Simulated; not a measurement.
# MnAs: the effect of functional

Crystal: MnAs.

```
As Mn
1.0
     3.71000    0.00000    0.00000
    -1.85500    3.21295    0.00000
     0.00000    0.00000    5.69100
As Mn
2 2
Direct
  0.66667 0.33333 0.75000
  0.33333 0.66667 0.25000
  0.00000 0.00000 0.50000
  0.00000 0.00000 0.00000
```

Alike in all runs:

- Program: an electronic-structure code
- Task: band structure
- Potentials or basis: all-electron LAPW, scalar-relativistic
- Cutoff: 254 eV
- Basis error allowed: 0.002 eV/atom
- k mesh: 8 × 8 × 5
- Occupations: fermi-dirac, width 0.05 eV
- Spin: collinear spin, ferromagnetic start
- Starting moments: [0.0, 0.0, 4.0, 4.0] μB

**Question.** One run gave: pressure -14.0 GPa; moment 5.88 μB. Which functional did it use?
A. LDA
B. PBE
C. r2SCAN
D. PBEsol

**Answer.** A.

| functional | pressure (GPa) | moment (μB) |
| --- | --- | --- |
| PBEsol | -8.7 | 6.23 |
| LDA | -14.0 | 5.88 |
| r2SCAN | 1.8 | 7.23 |
| PBE | -3.5 | 6.28 |

Caveats: only a ferromagnetic start was run, and an antiferromagnetic order may lie lower in energy.

Not every run made on this cell is shown here.

Wall time of the runs with 4 atoms in the input: PBE band structure, 24 s; LDA band structure, 24 s; PBEsol band structure, 26 s; r2SCAN band structure, 36 s. They ran on 4 threads of Intel Xeon Platinum 8259CL (Skylake/Cascade Lake). Each time covers all that its run computed. The hosts were shared with other jobs. The program was a development build.
